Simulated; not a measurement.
Field gradients at the nuclei of TlF

```
Tl F
1.0
     3.68893    0.00000    0.00000
     0.00000    3.68893    0.00000
     0.00000    0.00000    6.22358
Tl F
2 2
Direct
  0.00000 0.50000 0.74417
  0.50000 0.00000 0.25583
  0.50000 0.00000 0.86423
  0.00000 0.50000 0.13577
```

Atoms are numbered in the order listed.

Structure from Materials Project entry mp-557835 (possibly hypothetical), not relaxed further.

Methods: DFT, r2SCAN, all-electron PAW with datasets made for the crystal, scalar-relativistic; DFT, r2SCAN, PAW with the program's default frozen-core files, scalar-relativistic.

For the crystal-made all-electron datasets (AE datasets): a Γ-centred 8×8×5 k mesh, Fermi–Dirac smearing of 0.02 eV, cutoff 280 eV (chosen by the program for this cell), no spin polarisation. PAW takes a cutoff of 500 eV at this cell (files made with PBE, cores remade for this functional). The runs share mesh, smearing and spin set-up.

Spin–orbit coupling is left out, which moves gradients at and beside heavy atoms by some per cent and at worst by a factor of two.

Vzz is the principal value of largest size of the traceless field-gradient tensor, in 10²¹ V/m², and η = (Vxx − Vyy)/Vzz with |Vzz| ≥ |Vyy| ≥ |Vxx|.

**Question.** Give the field gradient at each independent site.

**Answer.** 
| site | site symmetry | Vzz (η), AE datasets | Vzz (η), PAW |
| --- | --- | --- | --- |
| Tl1 | 4mm | -15.31 (η = 0.00) | -14.24 (η = 0.00) |
| F3 | 4mm | 0.77 (η = 0.00) | 0.77 (η = 0.00) |

Of two timed runs behind this (inputs of 4 atoms), the shorter needed 45 s of wall time and the longer 73 s, on one thread (processor not recorded). The program was a development build.
